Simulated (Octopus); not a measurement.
TlI under changes of volume

One of the cells (36.991 Å³/atom); the others are scaled copies at fixed shape and fractional positions:

```xyz
2
Lattice="4.1980 0.0000 0.0000 0.0000 4.1980 0.0000 0.0000 0.0000 4.1980" Properties=species:S:1:pos:R:3 pbc="T T T"
Tl    0.0000    0.0000    0.0000
I     2.0990    2.0990    2.0990
```

| Item | Value |
| --- | --- |
| Program | Octopus 16.4 |
| Functional | PBEsol |
| Potentials or basis | pseudodojo_pbesol (PseudoDojo 0.4, PBEsol) |
| Grid spacing | 0.127 Å |
| k mesh | 6 × 6 × 6 |
| Occupations | fermi-dirac, width 0.05 eV |
| Spin | no spin polarisation |

```tsv
volume (Å³/atom)	energy over the lowest point (meV/atom)	gap on the mesh (eV)
34.772	0.82	1.28
35.511	0.00	1.37
36.251	0.78	1.45
36.991	3.96	1.52
37.731	?	?
38.471	15.85	1.65
39.211	23.32	1.71
```

**Question.** What does the run at 37.731 Å³/atom give?

**Answer.** Energy over the lowest point 8.88 meV/atom; gap on the mesh 1.59 eV.

Worked out: A Birch-Murnaghan fit of order 3 (a polynomial in V^(-2/3)) to the other rows has its minimum at 35.50 Å³/atom with B0 = V·E''(V) = 25 GPa and B' = 6.1. It gives 9.12 meV/atom at 37.731 Å³/atom, against the run's 8.88. A parabola through the other rows of the gap, of slope 3.31 eV per unit of ln V there, gives 1.59 eV, against the run's 1.59.

Energies are extrapolated to zero smearing.

Caveats: spin-orbit coupling is left out, which as a rule narrows the gap of such compounds by several tenths of an eV.

A mesh can miss the band edges.

Cost: 7 timed runs behind this (PBEsol equation of state; inputs of 2 atoms) took 3.7 to 4.1 min of wall time each (median 4 min), on one thread of Arm Neoverse V1. Launch command: `OMP_NUM_THREADS=1 octopus > out.log`. The hosts were shared with other jobs, which can slow a run.
